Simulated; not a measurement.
## Cr on a Ga site in AlGaN2

The calculation used DFT PBE, scalar-relativistic, plane waves, PAW. Settings: 420 eV cutoff, 3×3×3 k-mesh, Gaussian smearing of 0.01 eV, collinear spin.

Host crystal, relaxed:

```
CELL_PARAMETERS angstrom
3.16827 0.00000 0.00000
0.00000 3.16827 0.00000
0.00000 0.00000 4.46314
ATOMIC_POSITIONS crystal
Al 0.50000 0.50000 0.50000
Ga 0.00000 0.00000 0.00000
N 0.50000 0.00000 0.73827
N 0.00000 0.50000 0.26173
```

Supercell of 16 atoms, rows in host cell vectors: 1 1 -1; -1 1 1; 1 -1 1. Atoms relax at the host's cell, keeping the symmetry that the supercell leaves at the site. The cell is small, so energies carry finite-size errors of tenths of an eV. The host's Kohn–Sham gap is 2.65 eV.

Defect: Cr on a Ga site, charge 0.

Command:

```bash
dft run input.yaml --threads 4 --pin off --max-ram 10240MiB --backend cpu --events-out ev --progress --plain --runs-dir out
```

The input:

```yaml
crystal:
  lattice:
    - [3.1682734786, 3.1682734786, -4.4631407452]
    - [-3.1682734786, 3.1682734786, 4.4631407452]
    - [3.1682734786, -3.1682734786, 4.4631407452]
  atoms:
    - { symbol: Al, position: [0.5, 0.5, 0.5] }
    - { symbol: Al, position: [0.5, 0.0, 0.0] }
    - { symbol: Al, position: [0.0, 0.0, 0.5] }
    - { symbol: Al, position: [0.0, 0.5, 0.0] }
    - { symbol: Cr, position: [0.5, 0.5, 0.0], spin: 3.0 }
    - { symbol: Ga, position: [0.5, 0.0, 0.5] }
    - { symbol: Ga, position: [0.0, 0.0, 0.0] }
    - { symbol: Ga, position: [0.0, 0.5, 0.5] }
    - { symbol: "N", position: [0.25, 0.3691374583, 0.6191374583] }
    - { symbol: "N", position: [0.25, 0.8691374583, 0.1191374583] }
    - { symbol: "N", position: [0.75, 0.8691374583, 0.6191374583] }
    - { symbol: "N", position: [0.75, 0.3691374583, 0.1191374583] }
    - { symbol: "N", position: [0.75, 0.3808625417, 0.6308625417] }
    - { symbol: "N", position: [0.75, 0.8808625417, 0.1308625417] }
    - { symbol: "N", position: [0.25, 0.8808625417, 0.6308625417] }
    - { symbol: "N", position: [0.25, 0.3808625417, 0.1308625417] }
  host:
    lattice:
      - [3.1682734786, 0.0, 0.0]
      - [0.0, 3.1682734786, 0.0]
      - [0.0, 0.0, 4.4631407452]
    atoms:
      - { symbol: Al, position: [0.5, 0.5, 0.5] }
      - { symbol: Ga, position: [0.0, 0.0, 0.0] }
      - { symbol: "N", position: [0.5, 0.0, 0.7382749166] }
      - { symbol: "N", position: [0.0, 0.5, 0.2617250834] }
basis:
  ecutwfc: 420
  xc_grid: 2
kpoints:
  mp_grid: { grid: [3, 3, 3], shift: [0.0, 0.0, 0.0] }
hamiltonian:
  xc: pbe
scf:
  occupations: { method: gaussian, width: 0.01 }
output:
  forces: true
  stress: false
  eigenvalues: true
  populations: true
  charged_corrections:
    defect_position: [0.5, 0.5, 0.0]
    epsilon: [[9.6244, 0.0, 0.0], [0.0, 9.6244, 0.0], [0.0, 0.0, 9.6691]]
  write_density: true
  write_potential: true
  elf: true
  volumetric_format: npy
magnetization:
  spin_polarized: true
relax:
  adjacent_minimum: "off"
  f_tol: 0.025
  max_steps: 45
```

From the output:

```
Warning: RAYON_NUM_THREADS=4 ignored (pool sized by the plan → 4); use --threads N
Crystal: 16 atoms, lattice volume = 179.203 Å³
Basis set: ecut = 420 eV, 3495 PW (Γ), exchange–correlation on 90×90×90 points (8 copies of the dense FFT grid, shifted against one another)
Bands: 70, of which v1, the nominal top of the filled ones, is band 53 counted from 1 (52 counted from 0)
Symmetry: 8 space group operations
Space group: I-4m2 (ITA 119), of the structure as read, at distance tolerance 5.6e-5 Å
k-points: 6 of 27 (time reversal used)
relax step   1: F+E_penalty+E_count = -19961.69781353 eV  Δ(F+E_penalty+E_count) = +0.000e0 eV  max|allowed force component| = 1.941e-1 eV/Å  Δτ_max = 0.0000 Å
relax step   2: F+E_penalty+E_count = -19961.70532386 eV  Δ(F+E_penalty+E_count) = -7.510e-3 eV  max|allowed force component| = 1.156e-1 eV/Å  Δτ_max = 0.0100 Å
relax step   3: F+E_penalty+E_count = -19961.70857269 eV  Δ(F+E_penalty+E_count) = -3.249e-3 eV  max|allowed force component| = 1.901e-2 eV/Å  Δτ_max = 0.0138 Å
relax step   4: F+E_penalty+E_count = -19961.70857276 eV  Δ(F+E_penalty+E_count) = -6.733e-8 eV  max|allowed force component| = 1.898e-2 eV/Å  Δτ_max = 0.0000 Å
SCF converged after 2 iterations
Free energy (F): -19961.708573 eV
E sigma→0 (E₀):  -19961.708573 eV
Fermi energy:    10.561005 eV
```

The relaxation gained 0.01 eV in 4 steps. Time: 25 s on 4 threads of Arm Neoverse V1, with other jobs on the host, peak memory 0.68 GiB.